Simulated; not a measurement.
SnAs:

```
Sn As
1.0
     0.00000    2.84050    2.84050
     2.84050    0.00000    2.84050
     2.84050    2.84050    0.00000
Sn As
1 1
Direct
  0.00000 0.00000 0.00000
  0.50000 0.50000 0.50000
```

- Program: an electronic-structure code
- Task: relaxation of cell and atoms
- Functional: HSE03
- Potentials or basis: built-in PAW
- Cutoff: 420 eV (not typed: the program's choice for these potentials)
- k mesh: 4 × 4 × 4
- Occupations: fermi-dirac, width 0.05 eV
- Spin: no spin polarisation

At the start: volume 22.92 Å³/atom.

Where does the relaxation end?

It ends after 5 steps and the volume is 23.50 Å³/atom (+2.5 %); space group Fm-3m (No. 225, to 0.05 Å).

Step by step:
```tsv
step	energy change (eV)	largest force (eV/Å)	volume (Å³)
1	0.0000	0.0000	45.84
2	-0.0067	0.0000	47.03
3	-0.0072	0.0000	47.03
4	-0.0072	0.0000	47.00
5	-0.0072	0.0000	47.00
```

Final structure:
```
CELL_PARAMETERS angstrom
0.00000 2.86425 2.86425
2.86425 0.00000 2.86425
2.86425 2.86425 0.00000
ATOMIC_POSITIONS crystal
Sn 0.00000 0.00000 0.00000
As 0.50000 0.50000 0.50000
```

Caveat: the k mesh is coarse (spacing up to 0.48 Å⁻¹), so the values aren't converged, least of all with exact exchange; the plane-wave basis is chosen anew once the cell has moved, so the energies of steps on either side of that aren't comparable; the PAW data sets come from PBE, with cores solved anew for the run's functional, which leaves a small shift of forces and pressure.

Time and hardware: the HSE03 cell relaxation behind this (2 atoms in its input) took 55 s (wall time) on 2 threads of Intel Xeon Platinum 8488C (Sapphire Rapids), with a peak memory of 0.81 GiB. Launch command: `dft run input.yaml --threads 2 --pin off --max-ram 5632MiB --backend cpu --events-out ev --progress --plain --runs-dir out`. The host was shared, and the program was a development build.
